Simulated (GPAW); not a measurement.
A run of GPAW 26.7.0:

Contents of run.py:

```python
from ase import Atoms
from ase.filters import FrechetCellFilter
from ase.io import write
from ase.optimize import BFGS
from ase.units import GPa
from gpaw import GPAW, PW, setup_paths

setup_paths.insert(0, '.')

atoms = Atoms(['Ta', 'Ru'],
              cell=[[3.187, 0.0, 0.0],
                    [0.0, 3.187, 0.0],
                    [0.0, 0.0, 3.187]],
              scaled_positions=[[0.5, 0.5, 0.5],
                                [0.0, 0.0, 0.0]],
              pbc=True)

calc = GPAW(mode=PW(600),
            xc='PBEsol',
            kpts={'size': (8, 8, 8), 'gamma': True},
            occupations={'name': 'fermi-dirac', 'width': 0.05},
            nbands=28,
            convergence={'density': 1e-05, 'forces': 0.0001},
            maxiter=150,
            txt='gpaw.txt')
atoms.calc = calc
opt = BFGS(FrechetCellFilter(atoms, scalar_pressure=2 * GPa), trajectory='relax.traj', logfile='-')
done = opt.run(fmax=0.02, steps=60)
calc.write('gs.gpw')
write('result.traj', atoms)
print('Converged:', done)
print('Cell:', atoms.cell.cellpar().round(4))
print('Volume:', round(atoms.get_volume(), 4))
print(atoms.get_scaled_positions().round(5))
```

Potentials or basis: PAW data sets generated in the run's folder for this functional, pw.

Command:

```bash
$ gpaw-setup -f PBEsol Ru Ta
$ OMP_NUM_THREADS=1 python run.py
```

Hardware: 1 thread of Intel(R) Xeon(R) Platinum 8375C CPU @ 2.90GHz (Ice Lake) (shared host).

**Question.** Estimate the wall time of this run.

**Answer.** It took 79 s on 1 thread of Intel(R) Xeon(R) Platinum 8375C CPU @ 2.90GHz (Ice Lake) (shared host), peak memory 0.23 GiB. Counts: scf iterations 40, plane waves 1108, bands 28, k points 35, ion steps 4.
